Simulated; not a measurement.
NbS$_{2}$Cl$_{2}$ single point

The input, for the program (plane waves, PAW):

```yaml
crystal:
  lattice:
    - [-0.752702, 0.0, 6.220004]
    - [-0.376351, -5.525094, 3.110002]
    - [5.889533, 0.0, 3.110002]
  atoms:
    - { symbol: S, position: [0.856, 0.0, 0.326] }
    - { symbol: S, position: [0.144, 0.0, 0.674] }
    - { symbol: Cl, position: [0.431, 0.584, 0.234] }
    - { symbol: Cl, position: [0.985, 0.584, 0.766] }
    - { symbol: Cl, position: [0.569, 0.416, 0.766] }
    - { symbol: Cl, position: [0.015, 0.416, 0.234] }
    - { symbol: Nb, position: [0.13, 0.74, 0.0] }
    - { symbol: Nb, position: [0.87, 0.26, 0.0] }
    - { symbol: S, position: [0.657, 0.0, 0.146] }
    - { symbol: S, position: [0.343, 0.0, 0.854] }
  symmetry: { tolerance: 0.0003 }
kpoints:
  mp_grid: { grid: [6, 6, 4], shift: [0, 0, 0] }
  band_path:
    path:
      - [0.0, 0.0, 0.0]
      - [0.0, -0.5, 0.0]
      - [0.0, -0.5, 0.5]
      - [0.0, 0.0, 0.5]
      - [0.0, 0.0, 0.0]
      - [0.5, 0.0, 0.5]
      - [0.0, 0.0, 0.0]
      - [0.5, 0.0, 0.0]
    npoints: 10
magnetization:
  spin_polarized: false
scf:
  occupations: { method: fermi_dirac }
  lower_state_search: "off"
  max_iter: 200
hamiltonian:
  pseudopotentials: { kind: paw }
  xc: r2scan
basis:
  ecutwfc: 500
  fft_grid_basis: typed
output:
  forces: true
  stress: true
  eigenvalues: true
  bader: true
  populations: true
  elf: true
  write_potential: true
  volumetric_format: npy
  dos:
    e_range: [-12, 8]
    de: 0.05
    projected: { site_lists: { Cl: [Cl], Nb: [Nb], S: [S] } }
  write_density: true
checkpoint:
  read: saved_state
```

Run as

```sh
dft run input.yaml --threads 1 --pin off --max-ram 2560MiB --backend cpu --events-out ev --progress --plain --runs-dir out
```

The run starts from an earlier solution of this cell. 

Excerpt of what it printed:

```
Pseudopotentials: kind: paw
Pseudopotential: S, paw, valence charge 6, recommended cutoff 500 eV (meta_gga), S.paw
Pseudopotential: Cl, paw, valence charge 7, recommended cutoff 500 eV (meta_gga), Cl.paw
Pseudopotential: Nb, paw, valence charge 13, recommended cutoff 500 eV (meta_gga), Nb.paw
Functional definition: r2SCAN
  exchange = r2scan_x(k0 = k0, k1 = k1, a1 = a1)
  correlation = r2scan_c
Crystal: 10 atoms, lattice volume = 215.334 Å³
Basis set: ecut = 500 eV, 5481 PW (Γ), exchange–correlation on 192×192×200 points (64 copies of the dense FFT grid, shifted against one another)
Bands: 49, of which v1, the nominal top of the filled ones, is band 39 counted from 1 (38 counted from 0)
Symmetry: 4 space group operations
Space group: C2/m (ITA 12), of the structure as read, at distance tolerance 1.8e-3 Å
k-points: 47 of 144
Initial density: read from a saved state, or passed on in memory by an earlier SCF of this step, an earlier step, the calling program or the single point that the run made first
Functional: x = r2scan, c = r2scan; τ floored in thin density (d = 2e-4 eV/Å³)
Free energy (F): -17096.9218 eV
Harris-Foulkes:  -17096.9218 eV  (|F-HF|=6.56e-9)
Internal energy: -17096.9216 eV  (E = F + TS)
E sigma→0 (E₀):  -17096.9217 eV
Entropy (-TS):   -0.0002 eV (-0.021 meV/atom)
Fermi energy:    7.3273 eV
--- Per-component energies (eV) ---
  E_band       = -517.8326
  E_kinetic    = 1856.0645
  E_local      = -4649.9095  (includes V_loc(G=0)·N_el)
  E_nonlocal   = 464.2313
  E_hartree    = 1670.4160
  E_xc         = -1122.5264
  E_vxc        = -1388.4740  (∫ρ·V_xc dr)
  E_paw        = -11282.8262  (= ΣΔE_a)
  E_vpaw       = -215.3076  (= ΣTr[D̂ρ^β])
  E_aug_tail   = 0.0002  (compensation charges beyond the density's cutoff)
  E_vtau       = 74.7305  (kinetic-family band-sum trace: ∫τ·v_τ [+ j·A + Jᵃ·Aᵃ] dr)
  E_ewald      = -4031.0019
  E_core_change = -1.3696  (= ΣΔE_core)
  E_smearing   = -0.0002  (= −TS)
--- Forces (eV/Å), atoms counted from 1 ---
  atom   1  S     -0.0785     0.0000    -0.2433
  atom   2  S      0.0785     0.0000     0.2433
  atom   3  Cl    -0.1502    -0.0366    -0.0301
  atom   4  Cl     0.1502    -0.0366     0.0301
  atom   5  Cl     0.1502     0.0366     0.0301
  atom   6  Cl    -0.1502     0.0366    -0.0301
  atom   7  Nb     0.0000    -0.1327     0.0000
  atom   8  Nb     0.0000     0.1327     0.0000
  atom   9  S      0.0487     0.0000    -0.0007
  atom  10  S     -0.0487     0.0000     0.0007
--- Stress (GPa, compression-positive) ---
        0.6127       0.0000      -0.7722
        0.0000       1.5075       0.0000
       -0.7722       0.0000       0.9955
  P = ⅓ Tr σ = 1.0385 GPa (10.385 kbar)
--- Löwdin populations: 10 sites ---
  site symbol       q [e]
     0      S      5.9007
     1      S      5.9007
     2     Cl      7.2822
     3     Cl      7.2822
     4     Cl      7.2822
     5     Cl      7.2822
     6     Nb     12.3374
     7     Nb     12.3374
     8      S      5.8923
     9      S      5.8923
  spilling = 0.0078 (of n_electrons = 78.0000)
--- Bader charges: 10 sites ---
  site symbol  charge [e]  shift [e]
     0      S     -0.3232     0.0007
     1      S     -0.3232     0.0007
     2     Cl     -0.6095     0.0003
     3     Cl     -0.6095     0.0003
     4     Cl     -0.6095     0.0003
     5     Cl     -0.6095     0.0003
     6     Nb      1.8681     0.0020
     7     Nb      1.8681     0.0020
     8      S     -0.3258     0.0006
     9      S     -0.3258     0.0006
```

Origin: a database entry at a rescaled volume.

How long did it run, and on what?

Cost: 3 min on 1 thread of Arm Neoverse V2, with other jobs on the host, peak memory 1.3 GiB (start from a saved density).
